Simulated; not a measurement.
AlAs:

```xyz
2
Lattice="0.0000 2.8304 2.8304 2.8304 0.0000 2.8304 2.8304 2.8304 0.0000" Properties=species:S:1:pos:R:3 pbc="T T T"
As    4.2456    4.2456    4.2456
Al    0.0000    0.0000    0.0000
```

* Program: an electronic-structure code
* Task: relaxation of cell and atoms
* Functional: BLYP
* Potentials or basis: built-in PAW
* Cutoff: 420 eV (not typed: the program's choice for these potentials)
* k mesh: 8 × 8 × 8
* Occupations: fermi-dirac, width 0.05 eV
* Spin: no spin polarisation

At the start: volume 22.67 Å³/atom.

How do energy, volume and symmetry change on relaxing?

It ends after 5 steps and the volume is 24.32 Å³/atom (+7.3 %); space group F-43m (No. 216, to 0.05 Å).

The path:
```
step  energy change (eV)  largest force (eV/Å)  volume (Å³)
   1              0.0000                0.0000        45.35
   2             -0.0458                0.0000        48.06
   3             -0.0470                0.0000        48.59
   4             -0.0470                0.0000        48.65
   5             -0.0480                0.0000        48.65
```

Final structure:
```
CELL_PARAMETERS angstrom
0.00000 2.89746 2.89746
2.89746 0.00000 2.89746
2.89746 2.89746 0.00000
ATOMIC_POSITIONS crystal
As 0.75000 0.75000 0.75000
Al 0.00000 0.00000 0.00000
```

Caveat: the plane-wave basis is chosen anew once the cell has moved, so the energies of steps on either side of that aren't comparable; the PAW data sets come from PBE, with cores solved anew for the run's functional, which leaves a small shift of forces and pressure.

The BLYP cell relaxation behind this (2 atoms in its input) needed 2.5 s on 2 threads of Intel Xeon Platinum 8581C (Emerald Rapids), with a peak memory of 0.38 GiB. Launch command: `dft run input.yaml --threads 2 --pin off --max-ram 5120MiB --backend cpu --events-out ev --progress --plain --runs-dir out`. The host was shared with other jobs. The program was a development build.
